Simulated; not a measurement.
# NbC (Niobocarbide) (Fm-3m): notebook, part 2 of 2

The steps go on from the part before.

### Step 3. Electron localisation function, BLYP+D3(BJ)

The input, input.yaml:

```yaml
crystal:
  lattice:
    - [0.0, 2.23455, 2.23455]
    - [2.23455, 0.0, 2.23455]
    - [2.23455, 2.23455, 0.0]
  atoms:
    - { symbol: Nb, position: [0.0, 0.0, 0.0] }
    - { symbol: C, position: [0.5, 0.5, 0.5] }
hamiltonian:
  xc: blyp
  pseudopotentials: { kind: paw, accuracy: standard }
  dispersion: d3bj
kpoints:
  mp_grid: { grid: [10, 10, 10] }
scf:
  occupations: { method: fermi_dirac, width: 0.01 }
output:
  forces: true
  stress: true
  eigenvalues: true
  write_density: true
  write_potential: true
  elf: true
  volumetric_format: npy
```

Potentials or basis: SSSP efficiency PAW.

Launch:

```console
$ dft run input.yaml --threads 2 --pin off --max-ram 5120MiB --backend cpu --events-out ev --progress --plain --runs-dir out
```

What it wrote:

```text
Warning: RAYON_NUM_THREADS=2 ignored (pool sized by the plan → 2); use --threads N
Engine: dft, aarch64-unknown-linux-gnu
Pseudopotentials: kind: paw
Pseudopotential: Nb, paw, valence charge 13, recommended cutoff 544.227725 eV (normal), Nb.paw
Pseudopotential: C, paw, valence charge 4, recommended cutoff 612.256191 eV (normal), C.paw
Functional definition: BLYP
  parameter beta = 0.0042
  parameter a = 0.04918
  parameter b = 0.132
  parameter c = 0.2533
  parameter d = 0.349
  exchange = b88_x(beta = beta)
  correlation = lyp_c(a = a, b = b, c = c, d = d)
Crystal: 2 atoms, lattice volume = 22.315 Å³
Basis set: ecut = 612.256191 eV, 749 PW (Γ), exchange–correlation on 90×90×90 points (8 copies of the dense FFT grid, shifted against one another)
Bands: 13, of which v1, the nominal top of the filled ones, is band 9 counted from 1 (8 counted from 0)
Symmetry: 48 space group operations
Space group: Fm-3m (ITA 225), of the structure as read, at distance tolerance 2.8e-5 Å
k-points: 47 of 1000
Non-local potential: Nb, projectors of the file, l = 0: 2, l = 1: 2, l = 2: 2
Non-local potential: C, projectors of the file, l = 0: 2, l = 1: 2
PAW form: compensated (Kresse and Joubert's): semilocal exchange-correlation on the pseudo side sees the compensation charge
PAW frozen core: Nb, regenerated for the run's functional, and the local potential with it (the file was generated under x = pbe(κ = 0.804, μ = 0.2195149727645171), c = pbe(β = 0.06672455060314922))
PAW frozen core: C, regenerated for the run's functional, and the local potential with it (the file was generated under x = pbe(κ = 0.804, μ = 0.2195149727645171), c = pbe(β = 0.06672455060314922))
PAW one-centre angular grid: Nb, 590 points (default); XC on 95 of its mesh's 919 points in the sphere
PAW one-centre angular grid: C, 110 points (default); XC on 64 Gauss nodes
Initial density: superposition of atomic densities (chi_scale 0.1, normalization cell, long waves kept (reshape's long-wave potential 0.00 eV rms))
Initial wavefunctions: pseudopotential atomic-orbital guess
Functional: x = b88, c = lyp
SCF iter   1: F=—  HF=-4818.222040 eV  |F-HF|=—  |Δ(HF+E_count)|=         —  Δρ=1.88e-1  dr2=1.10e1  ethr=3.10e-3  ⟨swp⟩=6.8  Hψ=4104  notcnv=0
preconditioner: auto → none  [metal: Δε(μ)=0.017 eV  Ē_g=10.637 eV  σ=0.010 eV  W_gap=0.39  n_scr=8 (ndim 8)  ℏωp=23.6 eV  f_vac=0.000  D(μ)=1.49/eV (n_scr^D=14)  sad-step TF]
SCF iter   2: F=—  HF=-4816.754227 eV  |F-HF|=—  |Δ(HF+E_count)|=    1.47e0  Δρ=1.25e-1  dr2=5.04e0  ethr=3.10e-3  ⟨swp⟩=3.3  Hψ=1371  notcnv=0  defer=18
SCF iter   3: F=—  HF=-4815.565982 eV  |F-HF|=—  |Δ(HF+E_count)|=    1.19e0  Δρ=1.61e-2  dr2=4.85e-2  ethr=3.10e-3  ⟨swp⟩=4.4  Hψ=1636  notcnv=0  defer=18
SCF iter   4: F=—  HF=-4815.556464 eV  |F-HF|=—  |Δ(HF+E_count)|=   9.52e-3  Δρ=4.30e-3  dr2=1.18e-3  ethr=2.85e-4  ⟨swp⟩=2.7  Hψ=1292  notcnv=0  defer=22
SCF iter   5: F=—  HF=-4815.557487 eV  |F-HF|=—  |Δ(HF+E_count)|=   1.02e-3  Δρ=7.05e-4  dr2=7.10e-5  ethr=6.93e-6  ⟨swp⟩=2.8  Hψ=1242  notcnv=0  defer=22
SCF iter   6: F=—  HF=-4815.557498 eV  |F-HF|=—  |Δ(HF+E_count)|=   1.12e-5  Δρ=8.40e-5  dr2=2.28e-7  ethr=4.18e-7  ⟨swp⟩=2.9  Hψ=1022  notcnv=0  defer=22
SCF iter   7: F=-4815.557499 eV  HF=-4815.557499 eV  |F-HF|=9.80e-9  |Δ(HF+E_count)|=   9.31e-7  Δρ=1.30e-5  dr2=1.09e-8  ethr=5.88e-10  ⟨swp⟩=16.0  Hψ=5286  notcnv=0
SCF 1 converged in 7 iterations: F = -4815.557499 eV  dr2 = 1.09e-8
SCF converged after 7 iterations
Free energy (F): -4815.557499 eV
Harris-Foulkes:  -4815.557499 eV  (|F-HF|=9.80e-9)
Internal energy: -4815.557136 eV  (E = F + TS)
E sigma→0 (E₀):  -4815.557317 eV
Entropy (-TS):   -0.000362 eV (-0.181 meV/atom)
Fermi energy:    19.301716 eV
--- Per-component energies (eV) ---
  E_band       = -22.551039
  E_kinetic    = 691.494242
  E_local      = -885.550160  (includes V_loc(G=0)·N_el)
  E_nonlocal   = 118.334663
  E_hartree    = 203.436348
  E_xc         = -454.745332
  E_vxc        = -322.760419  (∫ρ·V_xc dr)
  E_paw        = -2937.324743  (= ΣΔE_a)
  E_vpaw       = -30.941037  (= ΣTr[D̂ρ^β])
  E_aug_tail   = 0.000000  (compensation charges beyond the density's cutoff)
  E_ewald      = -1549.049658
  E_disp       = -2.240872  (pairwise vdW)
  E_core_change = 0.088376  (= ΣΔE_core)
  E_smearing   = -0.000362  (= −TS)
  E_closure    = -0.000000  (closes the sum)
  Σ components = -4815.557499   (vs F -4815.557499, Δ=0.00e0)
--- Forces (eV/Å), atoms counted from 1 ---
  atom   1  Nb    -0.00000000    -0.00000000    -0.00000000
  atom   2  C      0.00000000     0.00000000     0.00000000
  max |Σ_I F_I| component: 5.72e-30 eV/Å
--- Stress (GPa, compression-positive) ---
       -2.372482       0.000000       0.000000
        0.000000      -2.372482      -0.000000
        0.000000       0.000000      -2.372482
  P = ⅓ Tr σ = -2.3725 GPa (-23.725 kbar)
--- Band table (eV; the first three rows and the last of 47) ---
  k-point 0: bands = ["-36.4479", "-12.1510", "-12.1510", "-12.1510", "6.1141", "18.1548", "18.1548", "18.1548", "19.1949", "19.1949", "19.1949", "19.7894", "19.7894"]
  k-point 1: bands = ["-36.4380", "-12.2347", "-12.1591", "-12.1591", "6.3605", "17.1917", "17.5223", "17.5223", "18.6331", "18.6331", "19.7148", "21.4733", "21.4733"]
  k-point 2: bands = ["-36.4119", "-12.4472", "-12.1795", "-12.1795", "7.0444", "15.6411", "16.1885", "16.1885", "19.2212", "19.2212", "20.3110", "23.6097", "23.6097"]
  k-point 46: bands = ["-36.3081", "-12.7209", "-12.5857", "-12.4464", "8.0660", "15.0787", "15.1393", "15.2890", "20.2021", "21.6196", "22.5720", "24.1541", "25.1069"]
```

v_z.tsv:

```text
# z_ang	v_es[eV]	v_tot[eV]
# format = dft-planar-average/11
# xc	blyp
# density_cutoff_ev	6122.561909999999
# datasets	Nb=:simpson_from_first_knot:compensated:shift=-192249	C=:simpson_from_first_knot:compensated:shift=-99444
# lattice	0.000000000	2.234550000	2.234550000
# lattice	2.234550000	0.000000000	2.234550000
# lattice	2.234550000	2.234550000	0.000000000
# sites	2
# site	41	0.000000000	0.000000000	0.000000000
# site	6	2.234550000	2.234550000	2.234550000
0.000000	-1.038170e1	-2.508554e1
0.070225	-1.009746e1	-2.474776e1
0.140450	-9.262880e0	-2.375669e1
0.210675	-7.925783e0	-2.218231e1
0.280901	-6.162664e0	-2.013243e1
0.351126	-4.067834e0	-1.773165e1
[... 37 lines left out ...]
3.019681	-9.262880e0	-2.375669e1
3.089906	-1.009746e1	-2.474776e1
```

Wall time 1.2 s (2 threads of Arm Neoverse V2, shared host); peak memory 0.35 GiB.

What came out:

* Free energy: -4815.5575 eV
* Pressure: -2.4 GPa
* Band gap on the k mesh: none (metal or under the smearing width)

Caveat: the pressure holds a Pulay correction of +0.6 GPa for the finite cutoff; pairwise dispersion overbinds metals, which lowers pressure and volume.
